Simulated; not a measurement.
# Mo2C (P-3m1): reference runs

Reference runs on Mo2C: the cell as given and a disturbed copy.

Everything below comes from runs of the program. Logs are shortened: lines on timing, memory, paths and dates and some standing lists are left out, and cuts for length are marked.

## 1. The structure

The structure is trigonal, space group P-3m1 (No. 164). The conventional cell has a = 3.056 Å, b = 3.056 Å, c = 4.639 Å, α = 90.00°, β = 90.00°, γ = 120.00°. Around Mo (site symmetry 3m) lie 3 C at 2.11 Å. C (site symmetry -3m) is surrounded by 6 Mo at 2.11 Å.

The cell comes from a database or a generator and needn't be the stable form of this composition.

## 2. Single point, PBEsol

Input file input.yaml:

```yaml
crystal:
  lattice:
    - [3.0560497016, 0.0, 0.0]
    - [-1.5280248508, 2.6466166768, 0.0]
    - [0.0, 0.0, 4.63895685]
  atoms:
    - { symbol: Mo, position: [0.6666666667, 0.3333333333, 0.75023157] }
    - { symbol: Mo, position: [0.3333333333, 0.6666666667, 0.24976843] }
    - { symbol: C, position: [0.0, 0.0, 0.5] }
hamiltonian:
  xc: pbesol
  pseudopotentials: { kind: paw }
kpoints:
  mp_grid: { grid: [10, 10, 6] }
scf:
  occupations: { method: fermi_dirac, width: 0.05 }
output:
  forces: true
  stress: true
  eigenvalues: true
```

Potentials or basis: built-in PAW.

On the command line:

```sh
$ dft run input.yaml --threads 2 --pin off --max-ram 5632MiB --backend cpu --events-out ev --progress --plain --runs-dir out
```

The log of the run:

```text
Warning: RAYON_NUM_THREADS=2 ignored (pool sized by the plan → 2); use --threads N
Engine: dft, x86_64-unknown-linux-gnu
Pseudopotentials: kind: paw
Pseudopotential: Mo, paw, valence charge 14, recommended cutoff 420 eV (normal), Mo.paw
Pseudopotential: C, paw, valence charge 4, recommended cutoff 420 eV (normal), C.paw
Functional definition: PBEsol
  exchange = pbesol_x
  correlation = pbesol_c
Crystal: 3 atoms, lattice volume = 37.521 Å³
Basis set: ecut = 420 eV, 735 PW (Γ), exchange–correlation on 48×48×64 points (8 copies of the dense FFT grid, shifted against one another)
Bands: 20, of which v1, the nominal top of the filled ones, is band 16 counted from 1 (15 counted from 0)
Symmetry: 12 space group operations
Space group: P-3m1 (ITA 164), of the structure as read, at distance tolerance 3.3e-5 Å
k-points: 72 of 600
Non-local potential: Mo, projectors of the file, l = 0: 3, l = 1: 2, l = 2: 2, l = 3: 1
Non-local potential: C, projectors of the file, l = 0: 2, l = 1: 2, l = 2: 1
PAW form: soft (Blöchl's): semilocal exchange-correlation on the pseudo side does not see the compensation charge
PAW frozen core: Mo, regenerated for the run's functional, and the local potential with it (the file was generated under x = pbe(κ = 0.804, μ = 0.2195149727645171), c = pbe(β = 0.06672455060314922))
PAW frozen core: C, regenerated for the run's functional, and the local potential with it (the file was generated under x = pbe(κ = 0.804, μ = 0.2195149727645171), c = pbe(β = 0.06672455060314922))
PAW one-centre angular grid: Mo, 590 points (default); XC on 64 Gauss nodes
PAW one-centre angular grid: C, 110 points (default); XC on 64 Gauss nodes
Initial density: superposition of atomic densities (neutral atoms: chi_scale 0, normalization atom), corrected by the library's trained network
Initial wavefunctions: pseudopotential atomic-orbital guess
Functional: x = pbesol(κ = 0.804, μ = 0.12345679012345678), c = pbesol(β = 0.046)
SCF iter   1: F=—  HF=-10042.002190 eV  |F-HF|=—  |Δ(HF+E_count)|=         —  Δρ=9.65e-3  dr2=3.35e-2  ethr=1.77e-3  ⟨swp⟩=5.7  Hψ=6639  notcnv=0
preconditioner: auto → none  [metal: Δε(μ)=0.043 eV  Ē_g=6.341 eV  σ=0.050 eV  W_gap=0.21  n_scr=8 (ndim 8)  ℏωp=24.2 eV  f_vac=0.000  D(μ)=1.98/eV (n_scr^D=22)  sad-step TF]
SCF iter   2: F=—  HF=-10041.996279 eV  |F-HF|=—  |Δ(HF+E_count)|=   5.91e-3  Δρ=5.24e-3  dr2=1.01e-2  ethr=1.05e-4  ⟨swp⟩=1.1  Hψ=2026  notcnv=0
SCF iter   3: F=—  HF=-10041.993834 eV  |F-HF|=—  |Δ(HF+E_count)|=   2.45e-3  Δρ=4.17e-4  dr2=5.19e-5  ethr=3.17e-5  ⟨swp⟩=2.0  Hψ=2039  notcnv=0
SCF iter   4: F=—  HF=-10041.993842 eV  |F-HF|=—  |Δ(HF+E_count)|=   8.36e-6  Δρ=1.49e-4  dr2=1.52e-5  ethr=1.62e-7  ⟨swp⟩=2.0  Hψ=2485  notcnv=0
SCF iter   5: F=—  HF=-10041.993840 eV  |F-HF|=—  |Δ(HF+E_count)|=   2.29e-6  Δρ=7.53e-5  dr2=3.63e-6  ethr=4.76e-8  ⟨swp⟩=2.0  Hψ=2066  notcnv=0
SCF iter   6: F=—  HF=-10041.993839 eV  |F-HF|=—  |Δ(HF+E_count)|=   7.22e-7  Δρ=2.35e-5  dr2=1.92e-7  ethr=1.13e-8  ⟨swp⟩=2.2  Hψ=2007  notcnv=0
SCF iter   7: F=-10041.993839 eV  HF=-10041.993839 eV  |F-HF|=5.03e-9  |Δ(HF+E_count)|=   3.37e-8  Δρ=5.73e-6  dr2=8.63e-9  ethr=3.13e-10  ⟨swp⟩=4.2  Hψ=4692  notcnv=0
SCF 1 converged in 7 iterations: F = -10041.993839 eV  dr2 = 8.63e-9
SCF converged after 7 iterations
Free energy (F): -10041.993839 eV
Harris-Foulkes:  -10041.993839 eV  (|F-HF|=5.03e-9)
Internal energy: -10041.977871 eV  (E = F + TS)
E sigma→0 (E₀):  -10041.985855 eV
Entropy (-TS):   -0.015968 eV (-5.323 meV/atom)
Fermi energy:    19.700466 eV
--- Per-component energies (eV) ---
  E_band       = -117.336623
  E_kinetic    = 970.674823
  E_local      = -1742.840328  (includes V_loc(G=0)·N_el)
  E_nonlocal   = 314.675848
  E_hartree    = 576.544567
  E_xc         = -413.282257
  E_vxc        = -517.308560  (∫ρ·V_xc dr)
  E_paw        = -6381.982657  (= ΣΔE_a)
  E_vpaw       = -295.624319  (= ΣTr[D̂ρ^β])
  E_aug_tail   = 0.000052  (compensation charges beyond the density's cutoff)
  E_ewald      = -3366.207619
  E_core_change = 0.439699  (= ΣΔE_core)
  E_smearing   = -0.015968  (= −TS)
  E_closure    = 0.000000  (closes the sum)
  Σ components = -10041.993839   (vs F -10041.993839, Δ=0.00e0)
--- Forces (eV/Å), atoms counted from 1 ---
  atom   1  Mo     0.00000000    -0.00000000    -0.12413131
  atom   2  Mo     0.00000000     0.00000000     0.12413131
  atom   3  C      0.00000000    -0.00000000     0.00000000
  max |Σ_I F_I| component: 1.85e-17 eV/Å
--- Stress (GPa, compression-positive) ---
       -6.524813       0.000000       0.000000
       -0.000000      -6.524813      -0.000000
        0.000000      -0.000000      -4.455061
  P = ⅓ Tr σ = -5.8349 GPa (-58.349 kbar)
--- Band table (eV; the first three rows and the last of 72) ---
  k-point 0: bands = ["-41.7625", "-41.5962", "-16.3534", "-15.6317", "-15.6317", "-15.4830", "-15.4830", "-15.3313", "6.6868", "12.4715", "14.7028", "14.7028", "17.2339", "18.4304", "18.4672", "18.4672", "18.6635", "18.6635", "20.2694", "20.2694"]
  k-point 1: bands = ["-41.7515", "-41.6074", "-16.2896", "-15.6218", "-15.6218", "-15.4930", "-15.4930", "-15.4028", "6.7852", "12.4143", "14.6185", "14.6185", "17.1808", "18.1856", "18.1892", "18.1892", "18.9962", "18.9962", "20.6151", "20.6151"]
  k-point 2: bands = ["-41.7217", "-41.6379", "-16.1146", "-15.5947", "-15.5947", "-15.5934", "-15.5203", "-15.5203", "6.9946", "12.2706", "14.4717", "14.4717", "17.0926", "17.7907", "17.7907", "17.8419", "19.8106", "19.8106", "21.0559", "21.0559"]
  k-point 71: bands = ["-41.6102", "-41.6085", "-16.1785", "-16.1649", "-15.9673", "-15.9054", "-15.5075", "-15.5047", "7.9202", "13.2920", "13.4563", "14.6490", "17.2232", "17.5058", "17.5454", "19.0096", "19.9462", "20.7236", "22.5555", "23.0223"]
```

It took 1.6 s on 2 threads of Intel Xeon Platinum 8375C at 2.90GHz (Ice Lake), shared host; peak memory 0.38 GiB.

What came out:

```yaml
Free_energy: -10041.9938 eV
Pressure: -5.8 GPa
Largest_force: 0.124 eV/Å
Band_gap_on_the_k_mesh: none (metal or under the smearing width)
```

Forces in eV/Å, atoms in the order of the input:
```
Mo   0.000  0.000 -0.124
Mo   0.000  0.000  0.124
C    0.000  0.000  0.000
```

Caveat: the PAW data sets come from PBE, with cores solved anew for the run's functional, which leaves a small shift of forces and pressure.

## 3. Single point, PBEsol (atoms moved at random, drawn with an rms of 0.05 Å)

input.yaml, as its differences from that of step 2:

```diff
@@ -6,5 +6,5 @@
   atoms:
-    - { symbol: Mo, position: [0.6666666667, 0.3333333333, 0.75023157] }
-    - { symbol: Mo, position: [0.3333333333, 0.6666666667, 0.24976843] }
-    - { symbol: C, position: [0.0, 0.0, 0.5] }
+    - { symbol: Mo, position: [0.663987, 0.325702, 0.759058] }
+    - { symbol: Mo, position: [0.333659, 0.674301, 0.24606] }
+    - { symbol: C, position: [0.010158, 0.013204, 0.500487] }
 hamiltonian:
```

Potentials or basis: built-in PAW.

On the command line:

```sh
$ dft run input.yaml --threads 2 --pin off --max-ram 5632MiB --backend cpu --events-out ev --progress --plain --runs-dir out
```

Wall time 7.4 s (2 threads of Intel Xeon Platinum 8375C at 2.90GHz (Ice Lake), shared host); peak memory 0.53 GiB.

The run converged. Its results:

| Property | Result |
| --- | --- |
| Free energy | -10041.9483 eV |
| Pressure | -7.8 GPa |
| Largest force | 1.071 eV/Å |
| Band gap on the k mesh | none (metal or under the smearing width) |

Forces in eV/Å, atoms in the order of the input:
```
Mo   0.030  0.427 -0.981
Mo   0.173  0.019  0.860
C   -0.202 -0.446  0.122
```

Stress tensor (GPa, compression positive):
```
-8.41 -0.16 -0.41
-0.16 -9.08  1.11
-0.41  1.11 -5.97
```

Levels at points of the mesh, in eV from the Fermi level:
| k point | band 12 | band 13 | band 14 | band 15 | band 16 | band 17 | band 18 | band 19 | band 20 |
| --- | --- | --- | --- | --- | --- | --- | --- | --- | --- |
| (0.00, 0.00, 0.00) | -4.75 | -2.48 | -1.37 | -1.27 | -1.19 | -1.01 | -0.88 | 0.28 | 0.55 |
| (0.00, 0.00, -0.50) | -5.06 | -2.88 | -2.06 | -2.03 | -1.80 | 0.80 | 0.89 | 1.23 | 1.30 |
| (0.00, -0.50, 0.00) | -5.13 | -4.79 | -2.69 | -1.24 | 1.21 | 2.08 | 2.46 | 2.53 | 2.94 |
| (0.00, -0.50, -0.50) | -4.64 | -3.48 | -1.80 | -1.54 | -0.55 | 0.52 | 1.65 | 2.03 | 2.74 |
| (-0.50, 0.00, 0.00) | -5.08 | -4.80 | -2.70 | -1.14 | 1.24 | 2.04 | 2.31 | 2.53 | 3.00 |
| (-0.50, 0.00, -0.50) | -4.59 | -3.48 | -1.84 | -1.49 | -0.55 | 0.37 | 1.64 | 2.04 | 2.73 |
| (-0.50, -0.50, 0.00) | -5.04 | -4.80 | -2.71 | -1.09 | 1.26 | 1.97 | 2.28 | 2.57 | 3.03 |
| (-0.50, -0.50, -0.50) | -4.57 | -3.48 | -1.86 | -1.46 | -0.57 | 0.29 | 1.64 | 2.04 | 2.74 |

Caveat: the PAW data sets come from PBE, with cores solved anew for the run's functional, which leaves a small shift of forces and pressure.
